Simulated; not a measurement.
**Work and stress of cleavage in SiO₂**

Computed with an electronic-structure code, DFT r2SCAN, scalar-relativistic, plane waves, PAW. Cutoff 500 eV, Γ-centred 5×5×2 k-points, Gaussian smearing of 0.05 eV. No spin polarisation. Energies are free energies at this smearing, counted from the undisturbed cell; pressure is positive in compression.

Reference structure (relaxed at this level):

```xyz
18
Lattice="0.0000 4.9218 0.0000 -4.2625 2.4609 0.0000 0.0000 0.0000 10.8337" Properties=species:S:1:pos:R:3 pbc="T T T"
Si   -2.2629    1.3070    7.5422
Si   -2.2629    1.3070    2.1254
Si    0.0000    2.3094    9.3478
Si    0.0000    2.3094    3.9310
Si   -1.9995    3.7679    0.3198
Si   -1.9995    3.7679    5.7366
O    -0.6156    3.2439   10.5138
O    -0.6156    3.2439    5.0970
O    -3.1167    3.8337    9.9875
O    -3.1167    3.8337    4.5706
O    -1.1457    1.3728    8.7082
O    -1.1457    1.3728    3.2914
O    -2.5009    2.7676    6.9027
O    -2.5009    2.7676    1.4858
O    -3.6469    5.7048    8.1818
O    -3.6469    5.7048    2.7650
O    -1.7615    5.2285    0.9593
O    -1.7615    5.2285    6.3762
```

The cut lies on the cell's a–b face, a (0 0 1) plane (indices in the standard cell, whose axes needn't be the Cartesian ones shown) of area 20.98 Å², between layers 0.64 Å apart. Vector c is lengthened by d along the normal with the atoms' Cartesian places fixed: one unrelaxed cut a cell. The traction is positive where the two halves pull on each other.

| d (Å) | energy (J/m²) | traction (GPa) |
| --- | --- | --- |
| -0.30 | 1.23 | -87.9 |
| 0.00 | 0.00 | 0.0 |
| 0.25 | 0.61 | 44.8 |
| 0.50 | 2.05 | 66.5 |
| 0.75 | 3.79 | 70.8 |
| 1.00 | 5.49 | 63.3 |
| 1.50 | 7.75 | 24.4 |
| 2.00 | 8.38 | 5.7 |
| 3.00 | 8.63 | 1.1 |
| 4.50 | 8.72 | 0.3 |
| 6.00 | 8.75 | 0.1 |

Question: What are the work of separation and the cleavage stress, and do they fit the universal binding curve?

Answer: The energy levels off near W ≈ 8.75 J/m² (the traction is down to 0.1 GPa), the energy of the two unrelaxed faces, 4.37 J/m² each on average. The largest sampled traction is 70.8 GPa at d = 0.75 Å, and a parabola through it and its two neighbours peaks at σ_max ≈ 70.9 GPa, d ≈ 0.72 Å. The curve E = W[1 − (1 + d/ℓ)exp(−d/ℓ)] peaks in traction at d = ℓ with σ_max = W/(eℓ); with 1 J/m² per Å = 10 GPa this W and σ_max give ℓ = 0.45 Å. A parabola through that curve at the same three d peaks at 0.10 Å, against 0.72 Å here, so the traction peaks further out than on that curve. The cut parts unlike faces (O and Si); in an ionic crystal that makes them polar, and the energy then depends on the thickness of the slab. Real crystals break at far lower stress, because cracks concentrate it, and on the plane of lowest W, which needn't be this one.

The cut is rigid; relaxing the faces lowers these energies and usually the stresses.

The gap closes along the scan, which can put kinks into the curve.

Cost: 10 of the runs behind this (r2SCAN single point; inputs of 18 atoms) took 45 s to 3.5 min of wall time each (median 95 s), on 2 threads of Arm Neoverse N1. Launch command: `dft run input.yaml --threads 2 --pin off --max-ram 5120MiB --backend cpu --events-out ev --progress --plain --runs-dir out`. The hosts were shared with other jobs. The program was a development build.
